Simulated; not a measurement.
Crystal: SiO2.

```xyz
12
Lattice="5.0691 0.0000 0.0000 -2.5345 4.3899 0.0000 0.0000 0.0000 8.5585" Properties=species:S:1:pos:R:3 pbc="T T T"
Si    0.0000    2.9266    3.7411
Si    0.0000    2.9266    0.5381
Si    2.5345    1.4633    4.8174
Si    2.5345    1.4633    8.0204
O     2.1354    0.0000    0.0000
O     0.0000    2.9266    2.1396
O     2.5345    1.4633    6.4189
O    -1.4668    2.5406    4.2792
O     1.4668    2.5406    0.0000
O     2.9337    0.0000    4.2792
O     1.0677    1.8493    4.2792
O    -1.0677    1.8493    0.0000
```

The cell comes from a database or a generator and needn't be the stable form of this composition.

| Property | Result |
| --- | --- |
| Program | unnamed code |
| Task | relaxation of cell and atoms |
| Functional | PBE |
| Potentials or basis | built-in PAW |
| Cutoff | 420 eV (not typed: the program's choice for these potentials) |
| k mesh | 6 × 6 × 3 |
| Occupations | fermi-dirac, width 0.05 eV |
| Spin | no spin polarisation |

At the start: volume 15.87 Å³/atom.

Q: Where does the relaxation end?

A: It ends after 8 steps and the volume is 16.19 Å³/atom (+2.0 %); space group P6_322 (No. 182, to 0.05 Å).

Step by step:
```
step  energy change (eV)  largest force (eV/Å)  volume (Å³)
   1              0.0000                0.2524       190.45
   2             -0.0368                0.1411       192.79
   3             -0.0458                0.0280       195.22
   4             -0.0478                0.0212       194.85
   5             -0.0515                0.0012       193.94
   6             -0.0633                0.0011       193.94
   7             -0.0623                0.0032       194.30
   8             -0.0635                0.0031       194.30
```

Final structure:
```
Si O
1.0
     5.09924    0.00000    0.00000
    -2.54962    4.41607    0.00000
     0.00000    0.00000    8.62855
Si O
4 8
Direct
  0.33333 0.66667 0.43720
  0.33333 0.66667 0.06280
  0.66667 0.33333 0.56280
  0.66667 0.33333 0.93720
  0.41736 0.00000 0.00000
  0.33333 0.66667 0.25000
  0.66667 0.33333 0.75000
  0.00000 0.58264 0.50000
  0.58264 0.58264 0.00000
  0.58264 0.00000 0.50000
  0.41736 0.41736 0.50000
  0.00000 0.41736 0.00000
```

Caveat: the plane-wave basis is chosen anew once the cell has moved, so the energies of steps on either side of that aren't comparable; the pressure holds a Pulay correction of +0.5 GPa for the finite cutoff.

The PBE cell relaxation behind this (12 atoms in its input) took 19 s of wall time on 4 threads of Arm Neoverse V2, with a peak memory of 0.53 GiB. Command: `dft run input.yaml --threads 4 --pin off --max-ram 11264MiB --backend cpu --events-out ev --progress --plain --runs-dir out`. The host was shared, so the time is rough. The program was a development build.
